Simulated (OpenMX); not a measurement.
**ZnCu2SnSe4 under changes of volume**

One of the cells (23.898 Å³/atom); the others are scaled copies at fixed shape and fractional positions:

```
Sn Se Zn Cu
1.0
    -2.88564    2.88564    5.73983
     2.88564   -2.88564    5.73983
     2.88564    2.88564   -5.73983
Sn Se Zn Cu
1 4 1 2
Direct
  0.50000 0.50000 0.00000
  0.36347 0.88971 0.99322
  0.89649 0.37025 0.00678
  0.11029 0.10351 0.47375
  0.62975 0.63653 0.52625
  0.75000 0.25000 0.50000
  0.00000 0.00000 0.00000
  0.25000 0.75000 0.50000
```

The cell comes from a database or a generator and needn't be the stable form of this composition.

* Program: OpenMX 3.8.5
* Functional: PBE
* Potentials or basis: OpenMX 2013 PBE set, Sn7.0-s3p2d1, Se7.0-s3p2d1, Zn6.0H-s2p2d1, Cu6.0H-s2p2d1, fixed grid of 70 × 70 × 54 points
* k mesh: 7 × 7 × 7
* Occupations: fermi-dirac, width 0.05 eV
* Spin: no spin polarisation

| volume (Å³/atom) | energy over the lowest point (meV/atom) | largest force (eV/Å) |
| --- | --- | --- |
| 22.464 | 60.58 | 0.306 |
| 22.942 | 40.31 | 0.252 |
| 23.420 | 24.74 | 0.203 |
| 23.898 | ? | ? |
| 24.375 | 5.64 | 0.119 |
| 24.853 | 1.32 | 0.089 |
| 25.331 | 0.00 | 0.072 |

Problem. What does the run at 23.898 Å³/atom give?

Solution. Energy over the lowest point 13.33 meV/atom; largest force 0.160 eV/Å.

Worked out: A Birch-Murnaghan fit of order 3 (a polynomial in V^(-2/3)) to the other rows has its minimum at 25.32 Å³/atom with B0 = V·E''(V) = 48 GPa and B' = 4.7 at fixed shape and positions, which overstates the stiffness. It gives 13.31 meV/atom at 23.898 Å³/atom, against the run's 13.33.

Energies are extrapolated to zero smearing.

Caveats: the basis has few d functions beyond the semicore shells, which can make volumes several per cent too large; the transition metal has a single d function, too few for pressures, volumes and moments; the basis of atomic orbitals isn't converged, which shifts pressures, moduli and gaps; the run has no spin polarisation (some runs).

Timing: 7 timed runs behind this (PBE single point; inputs of 8 atoms) needed 3.1 to 3.4 min of wall time each (median 3.3 min), on one thread of Arm Neoverse V2. Launch command: `openmx ZnCu2SnSe4.dat -nt 1 > ZnCu2SnSe4.std`. The hosts were shared with other jobs.
